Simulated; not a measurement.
**K3YF6: Electric field gradients**

The cell is a computed structure from the Materials Project (it need not be an observed phase), atoms as given.

```cif
data_K3YF6
_symmetry_space_group_name_H-M 'P2_1/c'
_symmetry_Int_Tables_number 14
_cell_length_a 6.2823
_cell_length_b 6.5671
_cell_length_c 10.7795
_cell_angle_alpha 90.000
_cell_angle_beta 124.171
_cell_angle_gamma 90.000
loop_
_atom_site_label
_atom_site_type_symbol
_atom_site_symmetry_multiplicity
_atom_site_Wyckoff_symbol
_atom_site_fract_x
_atom_site_fract_y
_atom_site_fract_z
K1 K 4 e 0.2763 0.0563 0.7569
K5 K 2 d 0.5000 0.0000 0.5000
Y Y 2 a 0.0000 0.5000 0.5000
F9 F 4 e 0.1056 0.0634 0.2259
F13 F 4 e 0.7520 0.2682 0.9235
F17 F 4 e 0.6695 0.6776 0.4501
```

One atom of each set is listed.

The numbers come from a DFT calculation (PBE, plane waves and PAW, scalar-relativistic, 420 eV cutoff, Γ-centred 5×4×3 k-points, Fermi–Dirac smearing 0.02 eV).

C_Q = eQV_zz/h, which is 24.18 MHz for Q = 1 b and V_zz = 10²¹ V/m²; η = (V_xx − V_yy)/V_zz.

⁴¹K: I = 3/2, Q = 73.40 mb. Q values from Pyykkö, Mol. Phys. 116, 1328 (2018).

(1) Give the quadrupolar parameters of the distinct sites.

Results:

(1) 

```tsv
site	atoms	first shell	V_xx, V_yy, V_zz (10²¹ V/m²)	η	C_Q (MHz)
K1	4	7 F at 2.63–3.09 Å; also 1 F at 3.43 Å	0.062, 1.43, -1.49	0.92	-2.64
K5	2	6 F at 2.56–2.64 Å	0.55, 0.73, -1.28	0.14	-2.27
Y	2	6 F at 2.17–2.18 Å	-0.74, -1.55, 2.28	0.36	–
F9	4	1 Y at 2.17 Å; also 3 K at 2.61–2.66 Å	-0.19, -0.68, 0.87	0.56	–
F13	4	1 Y at 2.18 Å; also 3 K at 2.64–2.84 Å	-0.078, -0.95, 1.02	0.85	–
F17	4	1 Y at 2.17 Å; also 4 K at 2.56–3.09 Å	0.15, 0.64, -0.79	0.62	–
```

At F9 V_zz points along its bond to Y (within 4°).

Y, F have no stable isotope with a ground-state quadrupole moment in the table, so no C_Q is given.

Without spin–orbit coupling (the program notes it for Y) the gradients can shift by some per cent, and by up to a factor of two, as the program warns.

Hardware: 1 thread of Arm Neoverse V1 (aarch64; 8 cores open to the job, memory cap 2.5 GiB, no GPU), a shared host with a load of 0.5 a core. Wall time 95 s, CPU time 94 s, peak memory 0.94 GiB.
